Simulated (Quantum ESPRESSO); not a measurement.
# ScF3: phonons with vdW-DF-cx

ScF3:

```
Sc F
1.0
     4.01245    0.00000    0.00000
     0.00000    4.01245    0.00000
     0.00000    0.00000    4.01245
Sc F
1 3
Direct
  0.00000 0.00000 0.00000
  0.00000 0.00000 0.50000
  0.00000 0.50000 0.00000
  0.50000 0.00000 0.00000
```

- Program: Quantum ESPRESSO 7.5
- Task: phonons
- Functional: vdW-DF-cx
- Potentials or basis: PseudoDojo 0.4.1 SR PBE standard
- Cutoff: 1143 eV
- Density cutoff: 4572 eV
- k mesh: 4 × 4 × 4, shifted
- Occupations: fermi-dirac, width 0.05 eV
- Spin: no spin polarisation
- Mixing beta: 0.5
- Most SCF iterations: 120
- SCF threshold: 8e-10 Ry

The relaxed volume is 16.42 Å³/atom, the relaxed cell is a = 4.035 Å, b = 4.035 Å, c = 4.035 Å, α = 90.00°, β = 90.00°, γ = 90.00° and the space group after relaxing (to 0.05 Å) is Pm-3m (No. 221). The pressure after relaxing is 0.0 GPa, the electronic dielectric tensor (diagonal) is 2.21 and the born charges (mean of the diagonal) is Sc +3.98; F -1.32 e. The highest phonon frequency at Γ, LO-TO splitting left out is 444 cm⁻¹ and the static dielectric tensor (diagonal) is 7.93.

Step by step:
```tsv
step	energy change (eV)	largest force (eV/Å)	pressure (GPa)	volume (Å³)
1	0.0000	0.0000	1.62	64.60
2	-0.0041	0.0000	0.81	65.14
3	-0.0054	0.0000	0.01	65.68
4	-0.0054	0.0000	0.00	65.69
```

Final structure:
```xyz
4
Lattice="4.0348 0.0000 0.0000 0.0000 4.0348 0.0000 0.0000 0.0000 4.0348" Properties=species:S:1:pos:R:3 pbc="T T T"
Sc    0.0000    0.0000    0.0000
F     0.0000    0.0000    2.0174
F     0.0000    2.0174    0.0000
F     2.0174    0.0000    0.0000
```

Levels at points of the mesh, in eV from the valence-band top:
```tsv
k point	band 14	band 15	band 16	band 17	band 18	band 19
(0.12, 0.12, 0.12)	-0.47	-0.47	-0.39	6.63	6.65	6.65
```

Phonon frequencies in cm⁻¹ (negative: imaginary):
| q point | frequencies |
| --- | --- |
| (0.000, 0.000, 0.000) | 36 36 36 132 132 132 198 198 198 444 444 444 |

Electronic dielectric tensor:
```
2.21 0.00 0.00
0.00 2.21 0.00
0.00 0.00 2.21
```

Born effective charge tensors (e):
atom 1, Sc
```
3.98 0.00 0.00
0.00 3.98 0.00
0.00 0.00 3.98
```
atom 2, F
```
-0.64  0.00  0.00
 0.00 -0.64  0.00
 0.00  0.00 -2.67
```
atom 3, F
```
-0.64  0.00  0.00
 0.00 -2.67  0.00
 0.00  0.00 -0.64
```
atom 4, F
```
-2.67  0.00  0.00
 0.00 -0.64  0.00
 0.00  0.00 -0.64
```

Optical modes at Γ, degenerate ones joined, polar ones without the macroscopic field:
```tsv
cm⁻¹	components	symmetry	active in	IR intensity, summed ((D/Å)²/amu)
132	3	T2u	silent	0.00
200	3	T1u	IR	12.98
445	3	T1u	IR	40.42
```

Zone-centre frequencies without and with the macroscopic field along z (cm⁻¹):
|  | optical modes in rising order |
| --- | --- |
| without | 132 132 132 200 200 200 445 445 445 |
| with the field | 132 132 132 200 200 256 445 445 658 |

Static dielectric tensor, electrons and zone-centre modes:
```
7.93 0.00 0.00
0.00 7.93 0.00
0.00 0.00 7.93
```

Run time: 6.2 min on 1 thread of AMD EPYC 9R45 96-Core Processor (Zen 5), on a shared host, peak memory 0.24 GiB.

Caveat: the potentials were made for another functional, which shifts forces and pressure; before the sum rule the acoustic modes lie tens of cm⁻¹ from zero, a sign that the density grid also shifts the optical modes.
